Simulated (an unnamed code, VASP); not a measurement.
## One calculation of HfS, two programs

File INCAR:

```
SYSTEM = HfS
PREC     = Accurate       ! precision mode
ENCUT    = 520            ! plane-wave cutoff, eV
EDIFF    = 1E-6           ! SCF threshold, eV
ISMEAR   = 0              ! smearing method
SIGMA    = 0.1            ! smearing width, eV
LREAL    = .False.        ! projectors in reciprocal space
LASPH    = .True.         ! aspherical terms in the spheres
NELM     = 100            ! most SCF steps
ALGO     = Normal         ! electronic algorithm
ISIF     = 2              ! what is computed and relaxed
LWAVE    = .False.        ! write WAVECAR
LCHARG   = .True.         ! write CHGCAR
GGA      = PE             ! functional
LELF     = .True.         ! ELF
LVHAR    = .True.       
NBANDS   = 15             ! bands
```

Contents of KPOINTS:

```
regular mesh
0
Gamma
  15 15 12
  0 0 0
```

The input POSCAR:

```
HfS
1.0
    3.5417613114      0.0000000000      0.0000000000
   -1.7708806557      3.0672552698      0.0000000000
    0.0000000000      0.0000000000      3.3820839656
Hf S
1 1
Direct
    0.0000000000      0.0000000000      0.0000000000
    0.6666666700      0.3333333300      0.5000000000
```

Input for the unnamed code:

```yaml
crystal:
  lattice:
    - [3.5417613114, 0.0, 0.0]
    - [-1.7708806557, 3.0672552698, 0.0]
    - [0.0, 0.0, 3.3820839656]
  atoms:
    - { symbol: Hf, position: [0.0, 0.0, 0.0] }
    - { symbol: S, position: [0.66666667, 0.33333333, 0.5] }
basis:
  ecutwfc: 420
kpoints:
  mp_grid: { grid: [15, 15, 12] }
hamiltonian:
  xc: pbe
scf:
  occupations: { method: gaussian, width: 0.1 }
output:
  forces: true
  stress: true
  eigenvalues: true
  populations: true
```

Alike in both runs: task single point; functional PBE; k mesh 15 × 15 × 12; occupations gaussian, width 0.1 eV; no spin polarisation.

```csv
,VASP,unnamed code
version,VASP 6.6.1,unnamed code
potentials or method,"VASP PAW PBE potentials, release 64 (Hf_pv, S)","scalar-relativistic, plane waves, PAW"
plane-wave cutoff (eV),520,420
valence electrons in the cell,16,32
```

VASP gave:

- gap on the k mesh at the Fermi level (eV): none
- pressure (GPa): -8.1
- largest component of the traceless stress (GPa): 5.00

Question: Estimate the unnamed code's values.

Answer: gap on the k mesh at the Fermi level (eV): none; pressure (GPa): -7.5; largest component of the traceless stress (GPa): 5.10.

A gap of «none» marks a metal or a gap that the smearing closes. With one functional, cell and mesh, what is left measures potentials, basis and numerics. The two sets of potentials don't hold the same shells in valence.

The runs have no spin-orbit coupling, so splittings on Hf are missing.
